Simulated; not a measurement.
# Field gradients of Ta2Cd2O7 from run to run

Cell of run 1: an entry of the Crystallography Open Database (COD).

Space group Fd-3m:1 (No. 227); a = 10.3800 Å.

```csv
site,Wyckoff,site symmetry,x,y,z
Ta,16d,.-3m,0.1250,0.1250,0.6250
Cd,16c,.-3m,0.6250,0.6250,0.1250
O9,8a,-43m,0.5000,0.5000,0.0000
O11,48f,2.mm,0.2000,0.5000,0.0000
```

One atom of each set is listed; the run and its k-mesh use a cell of 22 atoms with edges of 7.34, 7.34, 7.34 Å.

Relaxed positions (PBE, cell held):

Ta (0.1250, 0.1250, 0.6250)
Cd (0.6250, 0.6250, 0.1250)
O9 (0.5000, 0.5000, 0.0000)
O11 (0.1938, 0.5000, 0.0000)

All runs are DFT with the program (plane waves and PAW, scalar-relativistic unless spin–orbit coupling is named, Γ-centred meshes, Fermi–Dirac smearing where given) in this cell.

Run 1: PBE, atoms as given; 420 eV, 4×4×4 k-points, smearing 0.01 eV.
Run 2: r2SCAN, atoms as given; 500 eV, 4×4×4 k-points, smearing 0.01 eV.
Run 3: PBE, atoms relaxed; 420 eV, 4×4×4 k-points, smearing 0.01 eV.
Run 4: r2SCAN, at the relaxed atoms; 500 eV, 4×4×4 k-points, smearing 0.01 eV.
Run 5: r2SCAN, atoms relaxed; 500 eV, 4×4×4 k-points, smearing 0.01 eV.

```json
{"run": "1", "Ta V_zz (η)": "19.01 (0.00)", "Cd V_zz (η)": "-14.26 (0.00)", "O11 V_zz (η)": "-1.09 (0.88)"}
```

The results of the other runs, out of order. V_zz in 10²¹ V/m²; 3 of the 4 sets of like atoms are followed.

```
result   Ta V_zz (η)    Cd V_zz (η)  O11 V_zz (η)
     A  19.18 (0.00)  -16.20 (0.00)  -1.24 (0.57)
     B   8.31 (0.00)  -16.72 (0.00)  -0.57 (0.55)
     C   9.48 (0.00)  -14.72 (0.00)   0.59 (0.81)
     D   9.52 (0.00)  -16.67 (0.00)  -0.64 (0.53)
```

**Question.** Which result belongs to which run?

**Answer.** A is run 2, B is run 5, C is run 3, D is run 4. Taken one at a time, the positions of the atoms (as given or relaxed) move the tensors on these sites by up to 10.87 (largest principal value of the change, on Ta), the functional (r2SCAN with its higher cutoff) by 1.96 (Cd). On some sites the largest principal value moves to another axis from run to run, and the sign of V_zz can flip with it.

Without spin–orbit coupling the gradients at and beside Ta can be off by some per cent, at some sites by more. With these PAW files V_zz is typically within 2 to 3 % of all-electron values, but misses above 10 % occur on Ta. In runs 1, 2 the atoms aren't at the calculated equilibrium (largest force 0.92, 1.1 eV/Å). The cell isn't the equilibrium one in run 3 (calculated pressure 6 GPa), and the entry's cell may itself be off.

Timing: 5 timed runs behind this (inputs of 22 atoms) took 17 to 88 s of wall time each (median 33 s), on 4 threads of Arm Neoverse N1. Launch command: `dft run input.yaml --threads 4 --pin off --max-ram 8192MiB --backend cpu --events-out ev --progress --plain --runs-dir out`. The hosts were shared, so the times are rough. The program was a development build.
